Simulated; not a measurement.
# One structure, 3 elements: GaN, GaP, GaAs

Plane-wave DFT with scalar-relativistic PAW potentials, cutoff 420 eV, Γ-centred meshes chosen by cell and gap, Gaussian smearing with energies taken to zero width. Every cell was relaxed (cell and atoms) in a run of its own, within the symmetry of its start. Functional: PBE+D3(BJ).

All members share space group P6_3mc and the same sites; only the element on one set of sites changes (N, P, As). Members needn't be the stable form of their composition. Energies over the elements, where given, are against the elements' standard states in the same functional (H₂, N₂, O₂ and halogens uncorrected, Hg as a solid). The first member:

Space group P6_3mc (No. 186). a = 3.197 Å, b = 3.197 Å, c = 5.209 Å, α = 90.00°, β = 90.00°, γ = 120.00°
```json
{"atom": "Ga", "site": "2b", "symmetry": "3m.", "x": "0.3333", "y": "0.6667", "z": "0.9992"}
{"atom": "N", "site": "2b", "symmetry": "3m.", "x": "0.3333", "y": "0.6667", "z": "0.3758"}
```

| compound | V (Å³/atom) | a (Å) | c (Å) | gap on mesh (eV) |
| --- | --- | --- | --- | --- |
| GaN | 11.52 | 3.197 | 5.209 | 1.84 |
| GaAs | 22.84 | 3.999 | 6.597 | 0.43 |

**Question.** Predict the member with P.

**Answer.** V (Å³/atom) 20.19, a (Å) 3.838, c (Å) 6.330, gap on mesh (eV) 1.38. Interpolating linearly in period between N and As would give 17.18 Å³/atom (14.9 % too small) and a gap of 1.14 eV. Over the whole series the volume grows at each step down the group; the gap narrows. The p levels of the anion rise down the group and lift the valence band, the usual cause of such narrowing.

Run times: 4 timed runs behind this (PBE+D3(BJ) cell relaxation; inputs of 2 to 4 atoms) needed 4.7 to 92 s of wall time each, on 1 to 8 threads of various Arm Neoverse and Intel Xeon processors. Launch command of the longest: `dft run input.yaml --threads 1 --pin off --max-ram 2560MiB --backend cpu --events-out ev --progress --plain --runs-dir out`. The hosts were shared, so the times are rough. The program was a development build.
